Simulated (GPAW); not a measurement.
## GaAs: equation of state with RPBE+D3(BJ)

The system is GaAs.

```
CELL_PARAMETERS angstrom
0.00000 2.82685 2.82685
2.82685 0.00000 2.82685
2.82685 2.82685 0.00000
ATOMIC_POSITIONS crystal
As 0.75000 0.75000 0.75000
Ga 0.00000 0.00000 0.00000
```

```json
{
  "Program": "GPAW 26.7.0",
  "Task": "equation of state",
  "Functional": "RPBE",
  "Dispersion": "D3(BJ)",
  "Potentials or basis": "the program's PAW data sets (release 1.2.1) made for this functional",
  "Cutoff": "600 eV",
  "Basis": "pw",
  "k mesh": "8 × 8 × 8",
  "Occupations": "fermi-dirac, width 0.05 eV",
  "Spin": "no spin polarisation"
}
```

```json
{"Equilibrium volume": "21.18 Å³/atom (rough: see the caveat)", "Bulk modulus": "83 GPa (rough)"}
```

Energy against volume, from the lowest point:
```tsv
volume (Å³/atom)	energy (meV/atom)
21.234	0.00
21.686	2.96
22.138	10.33
22.590	21.61
23.041	36.37
23.493	54.22
23.945	74.81
```

Run time: 76 s on 1 thread of Arm Neoverse V1 (shared host), peak memory 0.23 GiB.

Caveat: the minimum lies near or beyond the end of the volumes run.
